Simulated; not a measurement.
FeSi2

Computed with an electronic-structure code (plane waves, PAW, 420 eV cutoff): PBE, scalar-relativistic, collinear spin, 12×12×8 k-mesh, Gaussian smearing of 0.05 eV; PAW files: the program's generated set soft_2.

```
CELL_PARAMETERS angstrom
2.70310 0.00000 0.00000
0.00000 2.70310 0.00000
0.00000 0.00000 5.13952
ATOMIC_POSITIONS crystal
Fe 0.00000 0.00000 0.00000
Si 0.50000 0.50000 0.27230
Si 0.50000 0.50000 0.72770
```

The chain of runs began from a cell as deposited in COD, expanded in volume.

Magnetic state: weakly polarised, site spin moments Fe 0.07 μB.

Path: Γ–X–M–Γ–Z–R–A–Z | X–R | M–A, with Γ = (0.000, 0.000, 0.000), X = (0.000, 0.500, 0.000), M = (0.500, 0.500, 0.000), Z = (0.000, 0.000, 0.500), R = (0.000, 0.500, 0.500), A = (0.500, 0.500, 0.500) in reciprocal vectors of the calculation's cell.

Task: Is it a metal or an insulator, and if it has a gap, where are the band edges on this path?

Result: A metal: bands cross the Fermi level.

Levels between -6 and 6 eV from the Fermi level at the path's named points:
```tsv
point	spin	below E_F (eV)	above E_F (eV)
Γ	up	-3.54 -1.65 -1.51 -1.51 -0.68	4.39 4.39
Γ	down	-3.42 -1.59 -1.47 -1.47 -0.64	4.39 4.39
X	up	-4.49 -3.77 -3.13 -2.08 -1.10	0.06 1.36 2.25
X	down	-4.49 -3.78 -3.05 -2.05 -1.06	0.16 1.40 2.31
M	up	-4.56 -4.56 -4.45 -4.45 -3.39 -2.21	0.09 0.23 2.54 2.95 2.95 3.37 3.37 3.58 4.05
M	down	-4.54 -4.54 -4.45 -4.45 -3.39 -2.17	0.22 0.27 2.58 2.96 2.96 3.40 3.40 3.57 4.08
Z	up	-4.06 -3.52 -2.38 -1.56 -1.56 -0.68	2.44 5.56 5.56
Z	down	-4.03 -3.40 -2.39 -1.52 -1.52 -0.64	2.49 5.55 5.55
R	up	-3.18 -2.40 -2.07 -1.12	0.52 2.34 4.68 4.91
R	down	-3.15 -2.32 -2.04 -1.07	0.65 2.33 4.70 4.91
A	up	-5.24 -5.24 -4.73 -3.29 -3.29 -1.77	0.09 0.34 0.34 1.20 2.64 3.83 4.02
A	down	-5.22 -5.22 -4.73 -3.29 -3.29 -1.72	0.27 0.37 0.37 1.19 2.66 3.85 4.01
```

The run wasn't fully tested for a lower electronic state. So small a moment in a metal hangs on mesh and smearing, and semilocal functionals can overstate it, so the real crystal may have none. Site moments are of spin, integrated over atomic spheres.

Run time: the run behind this (3 atoms in its input, 3 SCF iterations) needed 17 s of wall time on 4 threads of Arm Neoverse V1, with a peak memory of 0.63 GiB. Launch command: `dft run input.yaml --threads 4 --pin off --max-ram 7168MiB --backend cpu --events-out ev --progress --plain --runs-dir out`. The host was shared, so the time is rough. The program was a development build.
